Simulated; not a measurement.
Geometry optimisation: input, command and trajectory.

```yaml
crystal:
  lattice:
    - [6.0800048151, 1.1700974722, 6.6453272006]
    - [-4.0533365434, 4.6803898888, 6.6453272006]
    - [-2.0266682717, -5.8504873611, 6.6453272005]
  atoms:
    - { symbol: In, position: [0.502288806, 0.5024167419, 0.499359506] }
    - { symbol: In, position: [0.7919888054, 0.6479226486, 0.0768561565] }
    - { symbol: In, position: [0.6477106656, 0.0796114592, 0.7891550358] }
    - { symbol: In, position: [0.9391344475, 0.2101792986, 0.3462226815] }
    - { symbol: In, position: [0.079048339, 0.7920123603, 0.6455024167] }
    - { symbol: In, position: [0.3491086885, 0.9394198629, 0.2077065159] }
    - { symbol: In, position: [0.2104366931, 0.3490995784, 0.9370209714] }
    - { symbol: Ga, position: [0.2911000271, 0.1352389868, 0.569885807] }
    - { symbol: Ga, position: [0.1339317554, 0.5726551894, 0.2891789097] }
    - { symbol: Ga, position: [0.4265118999, 0.7200267638, 0.8522322458] }
    - { symbol: Ga, position: [0.5721715748, 0.2911883617, 0.1320964754] }
    - { symbol: Ga, position: [0.8541297573, 0.4263687078, 0.7178173651] }
    - { symbol: Ga, position: [0.7200033073, 0.8540423639, 0.4240330325] }
    - { symbol: P, position: [0.1092437865, 0.1074245636, 0.1001149496], spin: 0.25 }
    - { symbol: P, position: [0.4046634718, 0.2636463125, 0.6898996953] }
    - { symbol: P, position: [0.2631082117, 0.692874519, 0.4021654762] }
    - { symbol: P, position: [0.5515403775, 0.8347491818, 0.9751978885] }
    - { symbol: P, position: [0.6926450311, 0.4047645605, 0.2602955862] }
    - { symbol: P, position: [0.977999739, 0.5510696622, 0.8321295426] }
    - { symbol: P, position: [0.8346811375, 0.9777678277, 0.5484240038] }
    - { symbol: P, position: [0.6312055113, 0.6313437386, 0.6289727856] }
    - { symbol: P, position: [0.9194079331, 0.7807750307, 0.1980074101], spin: 0.25 }
    - { symbol: P, position: [0.7816438131, 0.2032608195, 0.9169881771], spin: 0.25 }
    - { symbol: P, position: [0.0605101968, 0.3391353984, 0.4885359421] }
    - { symbol: P, position: [0.2056956106, 0.9245396656, 0.7728169522], spin: 0.25 }
    - { symbol: P, position: [0.4910744213, 0.0606725757, 0.336877049] }
    - { symbol: P, position: [0.3391850745, 0.4912509956, 0.0587017236] }
  host:
    lattice:
      - [2.0266682717, 1.1700974722, 6.6453272006]
      - [-2.0266682717, 1.1700974722, 6.6453272006]
      - [0.0, -2.3401949444, 6.6453272005]
    atoms:
      - { symbol: In, position: [0.5005253616, 0.5005253616, 0.5005253616] }
      - { symbol: Ga, position: [0.0002193312, 0.0002193312, 0.0002193312] }
      - { symbol: P, position: [0.1194909212, 0.1194909212, 0.1194909212] }
      - { symbol: P, position: [0.629763386, 0.629763386, 0.629763386] }
total_charge: -2
basis:
  ecutwfc: 420
  xc_grid: 2
kpoints:
  mp_grid: { grid: [2, 2, 2], shift: [0.5, 0.5, 0.5] }
hamiltonian:
  xc: pbe
scf:
  occupations: { method: gaussian, width: 0.01 }
output:
  forces: true
  stress: false
  eigenvalues: true
  populations: true
  charged_corrections:
    defect_position: [0.00021933, 0.00021933, 0.00021933]
    epsilon: [[14.5268, 0.0, 0.0], [0.0, 14.5268, 0.0], [0.0, 0.0, 14.0871]]
  write_density: true
  write_potential: true
  elf: true
  volumetric_format: npy
magnetization:
  spin_polarized: true
relax:
  adjacent_minimum: "off"
  f_tol: 0.025
  max_steps: 45
```

```bash
dft run input.yaml --threads 4 --pin off --max-ram 10240MiB --backend cpu --events-out ev --progress --plain --runs-dir out
```

Theory: DFT PBE, scalar-relativistic, plane waves, PAW.

The cell holds a point defect: Ga vacancy (site a), charge −2.

Of 4 frames 4 are shown, positions in Å and forces in eV/Å; the SCF threshold varies from step to step.

```xyz
27
Lattice="6.0800 1.1701 6.6453 -4.0533 4.6804 6.6453 -2.0267 -5.8505 6.6453" Properties=species:S:1:pos:R:3:forces:R:3 pbc="T T T" step=1 free_energy_over_end_meV_per_atom=0.74
In    0.0054    0.0177    9.9950    0.0134   -0.0147   -0.0359
In    2.0333    3.5096   10.0794    0.0012   -0.0581   -0.0707
In    2.0160   -3.4864   10.0775   -0.0179    0.0173    0.0545
In    4.1563    0.0570    9.9383    0.1399    0.0912   -0.0665
In   -4.0379    0.0229   10.0781    0.0193    0.0106    0.0711
In   -2.1062    3.5902    9.9430   -0.0207    0.0261    0.0217
In   -2.0346   -3.6019    9.9451    0.0101    0.0633    0.0803
Ga    0.0668   -2.3605    6.6202    0.0474    0.1830    0.0415
Ga   -2.0929    1.1451    6.6172   -0.1230    0.0638   -0.0612
Ga   -2.0525   -1.1169   13.2825   -0.0328    0.0558    0.0004
Ga    2.0308    1.2595    6.6151    0.1206    0.0443   -0.0052
Ga    2.0101   -1.2046   13.2795   -0.0087    0.0353   -0.0142
Ga    0.0565    2.3589   13.2779    0.0723    0.0346   -0.0562
P     0.0259    0.0449    2.1051   -0.1537   -0.2265    0.0524
P    -0.0065   -2.3288    9.0257    0.0154    0.0451    0.0063
P    -2.0238    1.1979    9.0253   -0.0219   -0.0021   -0.0235
P    -2.0066   -1.1531   15.6929    0.0054    0.0135    0.0043
P     2.0431    1.1821    9.0224   -0.0123    0.0164   -0.0313
P     2.0261   -1.1448   15.6909   -0.0140    0.0351    0.0396
P     0.0002    2.3444   15.6888    0.0115    0.0124   -0.0038
P     0.0040    0.0137   12.5698   -0.0111    0.0041    0.0308
P     2.0240    3.5717   12.6141    0.0781   -0.1212    0.1850
P     2.0701   -3.4989   12.6387   -0.1303   -0.1120   -0.0597
P    -1.9968   -1.2001    5.9023   -0.0019    0.0065    0.0146
P    -4.0631    0.0465   12.6464    0.0403   -0.3201   -0.1692
P     2.0571   -1.1123    5.9052    0.0129    0.0390   -0.0035
P    -0.0479    2.3527    5.9086   -0.0397    0.0573   -0.0016
27
Lattice="6.0800 1.1701 6.6453 -4.0533 4.6804 6.6453 -2.0267 -5.8505 6.6453" Properties=species:S:1:pos:R:3:forces:R:3 pbc="T T T" step=2 free_energy_over_end_meV_per_atom=0.11
In    0.0053    0.0211    9.9869   -0.0222    0.0113    0.0010
In    2.0345    3.4977   10.0858    0.0057    0.0222    0.0087
In    2.0122   -3.4733   10.0741    0.0159    0.0037   -0.0148
In    4.1543    0.0614    9.9457   -0.0235   -0.0208    0.0531
In   -4.0333    0.0271   10.0727    0.0185    0.0040   -0.0111
In   -2.1085    3.5942    9.9505    0.0118    0.0058   -0.0109
In   -2.0341   -3.6068    9.9520    0.0068    0.0104   -0.0227
Ga    0.0800   -2.3722    6.6099    0.0069    0.0704    0.0249
Ga   -2.0922    1.1420    6.6120   -0.0502    0.0222   -0.0076
Ga   -2.0464   -1.1073   13.2918   -0.0318    0.0285   -0.0181
Ga    2.0269    1.2690    6.6097    0.0427    0.0347   -0.0131
Ga    2.0072   -1.2056   13.2811    0.0118    0.0185    0.0231
Ga    0.0655    2.3646   13.2742    0.0355    0.0142   -0.0045
P    -0.0010    0.0110    2.1230    0.0618    0.0820   -0.0136
P    -0.0094   -2.3222    9.0171   -0.0158   -0.0517    0.0000
P    -2.0253    1.2042    9.0184    0.0238   -0.0126    0.0091
P    -2.0031   -1.1475   15.7033   -0.0335    0.0066   -0.0192
P     2.0425    1.1825    9.0139   -0.0054   -0.0033    0.0116
P     2.0236   -1.1435   15.6975   -0.0035   -0.0203   -0.0212
P     0.0043    2.3524   15.6859   -0.0342   -0.0355    0.0244
P     0.0064    0.0197   12.5692    0.0017   -0.0075   -0.0061
P     2.0375    3.5658   12.6363    0.0122   -0.0451   -0.0182
P     2.0519   -3.5010   12.6236   -0.0496   -0.0303    0.0191
P    -1.9916   -1.2072    5.9097   -0.0242    0.0099   -0.0231
P    -4.0593    0.0154   12.6216    0.0159   -0.0697    0.0320
P     2.0646   -1.1032    5.9074   -0.0017   -0.0167   -0.0042
P    -0.0556    2.3682    5.9119    0.0246   -0.0309    0.0014
27
Lattice="6.0800 1.1701 6.6453 -4.0533 4.6804 6.6453 -2.0267 -5.8505 6.6453" Properties=species:S:1:pos:R:3:forces:R:3 pbc="T T T" step=3 free_energy_over_end_meV_per_atom=0.04
In    0.0024    0.0187    9.9847    0.0123   -0.0064    0.0015
In    2.0289    3.5038   10.0756   -0.0012   -0.0143   -0.0026
In    2.0159   -3.4769   10.0747   -0.0037   -0.0082   -0.0013
In    4.1584    0.0591    9.9507    0.0034    0.0021   -0.0129
In   -4.0264    0.0272   10.0758   -0.0080   -0.0009   -0.0028
In   -2.1042    3.5948    9.9520   -0.0101    0.0023   -0.0041
In   -2.0350   -3.5961    9.9568   -0.0027   -0.0255   -0.0036
Ga    0.0771   -2.3606    6.6136    0.0152   -0.0178   -0.0018
Ga   -2.1069    1.1456    6.6097    0.0482    0.0007   -0.0027
Ga   -2.0580   -1.1071   13.2793    0.0226   -0.0095    0.0052
Ga    2.0353    1.2650    6.6129   -0.0056   -0.0062    0.0009
Ga    2.0066   -1.2023   13.2829   -0.0075   -0.0144   -0.0069
Ga    0.0839    2.3609   13.2767   -0.0599   -0.0082   -0.0023
P     0.0060    0.0234    2.1295    0.0002    0.0058    0.0033
P    -0.0084   -2.3288    9.0193    0.0008    0.0144    0.0014
P    -2.0231    1.2048    9.0168   -0.0066    0.0022   -0.0042
P    -2.0095   -1.1457   15.6913    0.0044    0.0031    0.0124
P     2.0440    1.1791    9.0186   -0.0001    0.0076   -0.0036
P     2.0220   -1.1436   15.6951    0.0042    0.0102    0.0034
P     0.0055    2.3469   15.6902    0.0080    0.0059    0.0025
P     0.0037    0.0161   12.5668    0.0065    0.0070    0.0021
P     2.0384    3.5680   12.6266   -0.0068    0.0010   -0.0028
P     2.0473   -3.5014   12.6262    0.0032   -0.0014   -0.0030
P    -1.9985   -1.2035    5.9097    0.0037    0.0004    0.0047
P    -4.0676    0.0134   12.6256   -0.0071    0.0011    0.0091
P     2.0712   -1.1109    5.9090    0.0078    0.0195    0.0044
P    -0.0520    2.3568    5.9149   -0.0210    0.0293    0.0036
27
Lattice="6.0800 1.1701 6.6453 -4.0533 4.6804 6.6453 -2.0267 -5.8505 6.6453" Properties=species:S:1:pos:R:3:forces:R:3 pbc="T T T" step=4 free_energy_over_end_meV_per_atom=0.00
In    0.0042    0.0194    9.9857   -0.0023    0.0044    0.0020
In    2.0314    3.5013   10.0760   -0.0030    0.0087    0.0081
In    2.0139   -3.4776   10.0780   -0.0021    0.0087   -0.0059
In    4.1608    0.0610    9.9469   -0.0037    0.0031    0.0073
In   -4.0283    0.0276   10.0777    0.0025    0.0090    0.0057
In   -2.1087    3.5952    9.9479    0.0023    0.0028   -0.0010
In   -2.0365   -3.5995    9.9539    0.0058    0.0033    0.0008
Ga    0.0818   -2.3640    6.6143   -0.0063    0.0022   -0.0007
Ga   -2.0965    1.1442    6.6099   -0.0051    0.0027    0.0039
Ga   -2.0507   -1.1034   13.2845   -0.0087    0.0054   -0.0021
Ga    2.0311    1.2709    6.6112    0.0025    0.0042    0.0017
Ga    2.0089   -1.2043   13.2822   -0.0020    0.0052   -0.0018
Ga    0.0659    2.3620   13.2780    0.0082   -0.0001    0.0044
P     0.0057    0.0238    2.1204    0.0014   -0.0040    0.0024
P    -0.0086   -2.3273    9.0204    0.0026   -0.0069   -0.0022
P    -2.0235    1.2039    9.0169    0.0036   -0.0040    0.0044
P    -2.0080   -1.1461   15.6968   -0.0002   -0.0049   -0.0066
P     2.0441    1.1800    9.0163    0.0020   -0.0070   -0.0012
P     2.0227   -1.1416   15.6950   -0.0028   -0.0097   -0.0012
P     0.0032    2.3479   15.6922   -0.0007   -0.0067   -0.0019
P     0.0069    0.0183   12.5679   -0.0025   -0.0052   -0.0012
P     2.0350    3.5525   12.6266    0.0037    0.0045   -0.0032
P     2.0487   -3.5038   12.6280   -0.0020   -0.0014    0.0022
P    -1.9939   -1.2053    5.9083    0.0005   -0.0008   -0.0024
P    -4.0659    0.0109   12.6299    0.0062   -0.0043   -0.0063
P     2.0674   -1.1042    5.9068   -0.0050   -0.0014    0.0010
P    -0.0541    2.3652    5.9132    0.0050   -0.0077   -0.0061
```

Time: 3.5 min on 4 threads of Arm Neoverse V2 (shared host), peak memory 2.3 GiB.